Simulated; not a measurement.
CaIn:

```
In Ca
1.0
     3.84337    0.00000    0.00000
     0.00000    3.84337    0.00000
     0.00000    0.00000    3.84337
In Ca
1 1
Direct
  0.50000 0.50000 0.50000
  0.00000 0.00000 0.00000
```

The cell comes from a database or a generator and needn't be the stable form of this composition.

```yaml
Program: an electronic-structure code
Task: relaxation of cell and atoms
Functional: PBEsol
Dispersion: D3(BJ)
Potentials_or_basis: all-electron LAPW, scalar-relativistic
Basis_error_allowed: 0.001 eV/atom
k_mesh: 7 × 7 × 7
Occupations: fermi-dirac, width 0.05 eV
Spin: no spin polarisation
```

At the start: volume 28.39 Å³/atom.

Q: Where does the relaxation end?

A: Over 5 steps the energy falls by 30.1 meV/atom and the volume is 25.82 Å³/atom (-9.0 %); space group Pm-3m (No. 221, to 0.05 Å).

The path:
```csv
step,energy change (eV),largest force (eV/Å),volume (Å³)
1,0.0000,0.0000,56.77
2,-0.0594,0.0000,52.22
3,-0.0602,0.0000,51.55
4,-0.0603,0.0000,51.65
5,-0.0603,0.0000,51.65
```

Final structure:
```
In Ca
1.0
     3.72402    0.00000    0.00000
     0.00000    3.72402    0.00000
     0.00000    0.00000    3.72402
In Ca
1 1
Cartesian
  1.8620 1.8620 1.8620
  0.0000 0.0000 0.0000
```

Time and hardware: the PBEsol+D3(BJ) cell relaxation behind this (2 atoms in its input) needed 11 s of wall time on one thread of Arm Neoverse V2, with a peak memory of 0.26 GiB. Command: `dft run input.yaml --threads 1 --pin off --max-ram 3072MiB --backend cpu --events-out ev --progress --plain --runs-dir out`. The host was shared with other jobs. The program was a development build.
